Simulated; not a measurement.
Predict the output of the script below (the DFT code, driven from Python).

The script, `zr2hc.py`:
```python
"""Write the input file for Zr2HC without running it."""

import dft
from pymatgen.core import Lattice, Structure
from pymatgen.io.ase import AseAtomsAdaptor

pmg_structure = Structure(
    Lattice([(3.341911, 0.0, 0.0), (-1.670956, 2.89418, 0.0), (0.0, 0.0, 5.465105)]),
    ["Zr", "Zr", "H", "C"],
    [
        (0.0, 0.0, 0.765767),
        (1 / 3, 2 / 3, 0.23473),
        (0.0, 0.0, 0.38768),
        (2 / 3, 1 / 3, 0.995821),
    ],
)
system = dft.Crystal.from_ase(AseAtomsAdaptor.get_atoms(pmg_structure))

model = (
    system.calculation()
    .functional(dft.Functional.LDA)
    .basis(17 * dft.Ha)
    .kpoints(8, 8, 4)
    .occupations("Fermi-Dirac")
    .optics(broadening_width=0.1)
)
print(model.to_yaml(atoms="all"))
```

```console
$ python zr2hc.py
crystal:
  lattice:
    - [3.341911, 0.0, 0.0]
    - [-1.670956, 2.89418, 0.0]
    - [0.0, 0.0, 5.465105]
  atoms:
    - { symbol: Zr, position: [0.0, 0.0, 0.765767] }
    - { symbol: Zr, position: [0.3333333333333333, 0.6666666666666666, 0.23472999999999997] }
    - { symbol: H, position: [0.0, 0.0, 0.38768] }
    - { symbol: C, position: [0.6666666666666666, 0.3333333333333333, 0.995821] }
basis:
  ecutwfc: 462.593566181796
kpoints:
  mp_grid:
    grid: [8, 8, 4]
hamiltonian:
  xc: lda
scf:
  occupations:
    method: fermi_dirac
output:
  optics:
    sigma: 0.1
```

The input is only written out: it wasn't run, and its settings aren't tested. The structure comes from a database and needn't be a stable phase.

Run time: the run behind this (4 atoms in its input) took 0.8 s of wall time on one thread of Arm Neoverse V1. The host was shared, and the program was a development build.
